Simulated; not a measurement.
## AlCu: a vibration from a frozen displacement

The calculation used DFT r2SCAN, scalar-relativistic, plane waves, PAW. Cutoff 500 eV, Γ-centred 20×20×20 k-points, Gaussian smearing of 0.15 eV. No spin polarisation. Energies are free energies at this smearing, counted from the undisturbed cell; pressure is positive in compression.

The starting cell (relaxed at this level; it needn't be the usual structure):

```
CELL_PARAMETERS angstrom
2.95684 0.00000 0.00000
0.00000 2.95684 0.00000
0.00000 0.00000 2.95684
ATOMIC_POSITIONS crystal
Al 0.00000 0.00000 0.00000
Cu 0.50000 0.50000 0.50000
```

Every Al atom is moved by x along the Cartesian unit vector (0.577, 0.577, 0.577); the cell and all other atoms stay fixed. The cell's volume is 25.85 Å³; the moved atoms weigh 26.982 u together and the others 63.546 u. Some rows repeat others by symmetry and weren't run.

```
  x (Å)  ΔE (meV/cell) total force on the moved atoms along the move (eV/Å) pressure (GPa)
-0.2000          99.88                                                1.0434          2.1765
-0.1750          75.67                                                0.8946          1.6647
-0.1500          55.09                                                0.7531          1.2242
-0.1000          24.14                                                0.4883          0.5518
-0.0500           5.98                                                0.2401          0.1513
 0.0000           0.00                                                0.0000          0.0192
 0.0500           5.98                                               -0.2401          0.1513
 0.1000          24.14                                               -0.4883          0.5518
 0.1500          55.09                                               -0.7531          1.2242
 0.1750          75.67                                               -0.8946          1.6647
 0.2000          99.88                                               -1.0434          2.1765
```

What frequency belongs to this motion?

The force constant is k = −dF/dx = 4.801 eV/Å², from the parabola through x = -0.0500, 0 and 0.0500. In every cell the moved atoms swing against the rest, so the mass is μ = m₁m₂/(m₁ + m₂) = 18.940 u, and ν̃ = 521.5 cm⁻¹ × √(|k|/μ) = 263 cm⁻¹. To first order in x, and within 1 %, the force on every atom lies along the move and, within each of the two groups, in proportion to the atom's mass, so this is itself a mode at the zone centre of this cell.

How far does the harmonic law reach?

At x = -0.200 Å, kx²/2 = 96.02 meV against the computed 99.88 meV (+4.0 %): the well is still close to harmonic there.

The pressure changes with x². What does that say about the frequency under compression?

With E = k(V)x²/2, k ∝ V^(−2γ) and x scaling with the cell as V^(1/3), P − P0 = −∂E/∂V = (2γ − 2/3) ΔE/V. At x = 0.1000 Å, V(P − P0) = 25.85 × 0.53262 / 160.2 eV = 85.94 meV and ΔE = 24.14 meV, so γ = 1/3 + V(P − P0)/(2ΔE) = 2.11. This is the Grüneisen parameter of the motion under uniform scaling of the cell: shrinking the cell evenly by 1 % in volume raises the frequency by about 2.11 %.

In a metal these slopes depend on the k mesh and the smearing.

The CsCl-type arrangement sits in a genuine minimum for Al moving against Cu, and the restoring force grows slightly faster than linearly as the displacement increases. Along this body diagonal, Al approaches one Cu neighbour and recedes from the opposite one. Inversion symmetry removes the cubic term from the energy, so the leading correction is quartic. Its positive sign probably reflects short-range repulsion, which steepens on the compressed side faster than the bond on the stretched side softens. The same steepening of the interatomic forces at shorter distances explains why the mode hardens under compression, with a Grüneisen parameter of 2.11.

Cubic symmetry makes the three zone-centre optical modes degenerate, so 263 cm⁻¹ applies to any direction of motion, although the quartic term may differ. Metallic screening also rules out the LO–TO splitting expected of a polar insulator. The lighter Al carries most of the amplitude. A real frequency here doesn't establish that this structure is dynamically stable, since shear and zone-boundary distortions could still lower its energy.

Run times: 6 of the runs behind this (r2SCAN single point; inputs of 2 atoms) took 24 s to 1.8 min of wall time each (median 98 s), on one thread of Intel Xeon at 2.5 GHz (Skylake/Cascade Lake). Launch command: `dft run input.yaml --threads 1 --pin off --max-ram 2560MiB --backend cpu --events-out ev --progress --plain --runs-dir out`. The hosts were shared, and the program was a development build.
